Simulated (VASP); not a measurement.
A run of VASP 6.6.1 is set up as follows.

INCAR

```
SYSTEM = TiB
PREC = Accurate
ENCUT = 520
EDIFF = 1E-7
ISMEAR = 0
SIGMA = 0.1
LREAL = .False.
LASPH = .True.
NELM = 100
ALGO = Fast
ISIF = 2
LWAVE = .False.
LCHARG = .False.
GGA = PE
NBANDS = 14
```

KPOINTS

```
Automatic mesh
0
Gamma
  16 16 14
  0 0 0
```

File POSCAR:

```
TiB
1.0
    2.5727352389      0.0000000000      0.0000000000
    0.0000000000      2.5727352389      0.0000000000
    0.0000000000      0.0000000000      3.2143217600
Ti B
1 1
Direct
    0.5000000000      0.5000000000      0.5000000000
    0.0000000000      0.0000000000      0.0000000000
```

Potentials or basis: VASP PAW PBE potentials, release 64 (Ti_sv, B).

The run is started by

```sh
$ cat potpaw_PBE.64/Ti_sv/POTCAR potpaw_PBE.64/B/POTCAR > POTCAR
$ mpirun -np 1 vasp_std > vasp.out
```

Problem. Estimate the band gap on the k mesh.

Solution. None (metal or under the smearing width).

Problem. Predict the pressure.

Solution. 0.0 GPa.

The PBE single point behind this (2 atoms in its input) took 70 s of wall time on one MPI rank of Intel Xeon 6975P-C (Granite Rapids). The host was shared with other jobs, which can slow a run.
